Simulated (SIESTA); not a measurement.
ZrO2:

```xyz
12
Lattice="5.1487 0.0000 0.0000 0.0000 5.2023 0.0000 -0.8478 0.0000 5.2552" Properties=species:S:1:pos:R:3 pbc="T T T"
Zr    0.8210    2.3946    3.7259
Zr    3.0560    4.9958    4.1568
Zr    3.4799    2.8077    1.5293
Zr    1.2449    0.2065    1.0983
O    -0.3601    0.8766    4.4474
O     4.2372    3.4777    3.4353
O     4.6611    4.3257    0.8077
O     0.0637    1.7246    1.8199
O     1.4816    3.8710    5.1459
O     2.3954    1.2699    2.7369
O     2.8193    1.3313    0.1093
O     1.9055    3.9324    2.5183
```

Program: SIESTA 5.4.2. Alike in all runs: task single point; no spin polarisation; cell as given; k mesh 4 × 4 × 4; smearing fermi-dirac 0.05 eV; grid cutoff 800 Ry; energy shift 0.003 Ry.

Q: Order these runs on this cell by their pressure, lowest first.
A. level LDA; potentials or basis PseudoDojo 0.4 standard (LDA files), DZP (energy shift 0.003 Ry; two zetas on semicore shells)
B. level RPBE; potentials or basis PseudoDojo 0.4 standard (PBE files), DZP (energy shift 0.003 Ry; two zetas on semicore shells)
C. level BLYP; potentials or basis PseudoDojo 0.4 standard (PBE files), DZP (energy shift 0.003 Ry; two zetas on semicore shells)
D. level AM05; potentials or basis PseudoDojo 0.4 standard (PBEsol files), DZP (energy shift 0.003 Ry; two zetas on semicore shells)
E. level PW91; potentials or basis PseudoDojo 0.4 standard (PBE files), DZP (energy shift 0.003 Ry; two zetas on semicore shells)

A: A (-1.3 GPa), D (4.0 GPa), E (10.0 GPa), B (14.1 GPa), C (17.6 GPa).

Caveats: the basis of atomic orbitals isn't converged, which shifts pressures, moduli and gaps; the potentials were made for another functional, which shifts forces and pressure (some runs).

Runs at the PBE level aren't shown here.

Wall-clock times with 12 atoms in the input: LDA single point, 2.9 min; AM05 single point, 3 min; BLYP single point, 3.2 min; RPBE single point, 3.2 min; PW91 single point, 3.5 min. They ran on one thread of Intel Xeon 6975P-C (Granite Rapids). This isn't a like-for-like benchmark. The hosts were shared with other jobs.
